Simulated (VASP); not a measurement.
AgO:

```
Ag O
1.0
     2.37559   -2.17839    0.00000
     2.37559    2.17839    0.00000
    -0.06281    0.00000    5.57566
Ag O
2 2
Direct
  0.00000 0.50000 0.50000
  0.50000 0.00000 0.00000
  0.00358 0.99642 0.25000
  0.99642 0.00358 0.75000
```

The cell comes from a database or a generator and needn't be the stable form of this composition.

```yaml
Program: VASP 6.6.1
Task: relaxation of cell and atoms
Functional: PBE
Potentials_or_basis: VASP PAW PBE potentials, release 64 (Ag, O)
Cutoff: 600 eV
k_mesh: 14 × 14 × 8
Occupations: gaussian, width 0.1 eV
Spin: no spin polarisation
```

At the start: pressure 4.1 GPa; volume 14.43 Å³/atom.

**Question.** Where does the relaxation end?

**Answer.** Over 16 steps the energy falls by 8.9 meV/atom and the volume is 15.06 Å³/atom (+4.4 %); space group P4_2/mmc (No. 131, to 0.05 Å).

The path:
```tsv
step	energy change (eV)	largest force (eV/Å)	pressure (GPa)	volume (Å³)
1	0.0000	0.0009	4.09	57.71
2	-0.0187	0.0112	-1.88	60.84
3	-0.0252	0.0074	-0.02	59.75
4	-0.0274	0.0082	-0.02	59.83
5	-0.0307	0.0104	-0.01	60.04
6	-0.0310	0.0113	-0.01	60.13
7	-0.0316	0.0078	0.00	60.13
8	-0.0330	0.0030	0.05	60.16
9	-0.0347	0.0251	0.13	60.18
10	-0.0336	0.0725	0.18	60.16
11	-0.0350	0.0408	0.16	60.19
12	-0.0354	0.0202	-0.13	60.33
13	-0.0355	0.0124	-0.23	60.38
14	-0.0356	0.0058	0.01	60.25
15	-0.0356	0.0039	-0.03	60.26
16	-0.0356	0.0043	-0.02	60.26
```

Final structure:
```cif
data_structure
_symmetry_space_group_name_H-M 'P 1'
_symmetry_Int_Tables_number 1
_cell_length_a 3.2962
_cell_length_b 3.2962
_cell_length_c 5.5463
_cell_angle_alpha 90.075
_cell_angle_beta 90.075
_cell_angle_gamma 90.251
_cell_volume 60.26
loop_
_atom_site_label
_atom_site_type_symbol
_atom_site_fract_x
_atom_site_fract_y
_atom_site_fract_z
_atom_site_occupancy
Ag1 Ag 0.00000 0.50000 0.50000 1
Ag2 Ag 0.50000 0.00000 0.00000 1
O1 O 0.00069 0.99931 0.25000 1
O2 O 0.99931 0.00069 0.75000 1
```

Time and hardware: the PBE cell relaxation behind this (4 atoms in its input) took 57 min of wall time on one MPI rank of Intel Xeon 6975P-C (Granite Rapids). Launch command: `mpirun -np 1 vasp_std > vasp.out`. The host was shared, so the time is rough.
